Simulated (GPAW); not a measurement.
# Cs2InAgCl6 in GPAW: the effect of Hubbard term

Cs2InAgCl6:

```
Cs In Ag Cl
1.0
     0.00000    5.23450    5.23450
     5.23450    0.00000    5.23450
     5.23450    5.23450    0.00000
Cs In Ag Cl
2 1 1 6
Direct
  0.75000 0.75000 0.75000
  0.25000 0.25000 0.25000
  0.00000 0.00000 0.00000
  0.50000 0.50000 0.50000
  0.76021 0.76021 0.23979
  0.23979 0.23979 0.76021
  0.76021 0.23979 0.76021
  0.23979 0.76021 0.76021
  0.23979 0.76021 0.23979
  0.76021 0.23979 0.23979
```

Alike in all runs:

| Property | Result |
| --- | --- |
| Program | GPAW 26.7.0 |
| Task | single point |
| Functional | PBEsol |
| Potentials or basis | PAW data sets generated in the run's folder for this functional |
| Cutoff | 600 eV |
| Basis | pw |
| k mesh | 4 × 4 × 4 |
| Occupations | fermi-dirac, width 0.05 eV |
| Spin | no spin polarisation |
| Maxiter | 150 |

```tsv
Hubbard term	gap on the mesh (eV)	largest force (eV/Å)
none	1.03	0.30
Ag d U = 2 eV	1.33	0.25
Ag d U = 3 eV	1.47	0.23
Ag d U = 4 eV	1.60	0.21
Ag d U = 5 eV	?	?
Ag d U = 6 eV	1.83	0.17
Ag d U = 8 eV	2.02	0.15
```

**Question.** What does the run with Hubbard term Ag d U = 5 eV give?

**Answer.** gap on the mesh 1.72 eV; largest force 0.19 eV/Å.

Worked out: A parabola through the other rows of the gap on the mesh, of slope 0.115 eV per eV there, gives 1.72 eV, against the run's 1.72. A parabola through the other rows of the largest force, of slope -0.017 eV/Å per eV there, gives 0.19 eV/Å, against the run's 0.19.

Caveats: spin-orbit coupling is left out, which moves the levels of the heavy elements.

Wall time of the runs with 10 atoms in the input: PBEsol single point, 2.3 min; PBEsol+U single point (6 runs), 2.3 min each. They ran on one thread of Arm Neoverse V2. This isn't a like-for-like benchmark. The hosts were shared with other jobs, which can slow a run.
